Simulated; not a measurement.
**Computed properties of GaNi**

```yaml
crystal:
  lattice:
    - [2.87758, 0.00000, 0.00000]
    - [0.00000, 2.87758, 0.00000]
    - [0.00000, 0.00000, 2.87758]
  atoms:
    - { symbol: Ga, position: [0.00000, 0.00000, 0.00000] }
    - { symbol: Ni, position: [0.50000, 0.50000, 0.50000] }
```

Atom numbers follow the list: Ga1, Ni2.

The cell is the one relaxed in the Materials Project (mp-1941), not relaxed further here; entries there can be hypothetical.

Spin polarisation is left out, and whether a magnetic state lies lower isn't shown here.

All numbers are computed: DFT, PBE, all-electron LAPW, scalar-relativistic; DFT, PBE, PAW with the program's default frozen-core files, scalar-relativistic.

For LAPW: a Γ-centred 14×14×14 k mesh, Fermi–Dirac smearing of 0.05 eV, basis error target 0.25 meV/atom, no spin polarisation. PAW takes a cutoff of 420 eV at this cell. The runs share mesh, smearing and spin set-up. Values come from LAPW unless marked.

```yaml
Pressure_at_this_cell: 71.5 kbar
Band_gap: "none: with an odd electron count and no spin polarisation the bands can't all be full, a metal in this set-up (spin order or a larger cell could open a gap)"
Density_of_states_at_the_Fermi_level_0.2_eV_bin: 0.88 states/eV per cell
Löwdin_charges_with_0.12_e_of_the_cell_spilling_out_of_the_atomic_basis_so_their_sizes_and_signs_hang_on_that_basis: Ga1 -0.52, Ni2 0.64 e
Bader_charges_from_the_PAW_run: Ga1 +0.34, Ni2 -0.34 e
Volume_per_atom: 11.91 Å³
```

Of two timed runs behind this (inputs of 2 atoms), the shorter took 24 s of wall time and the longer 47 s, on one thread of Arm Neoverse V1. Launch command: `dft run input.yaml --threads 1 --pin off --max-ram 2048MiB --backend cpu --events-out ev --progress --plain --runs-dir out`. The hosts were shared, so the times are rough. The program was a development build.
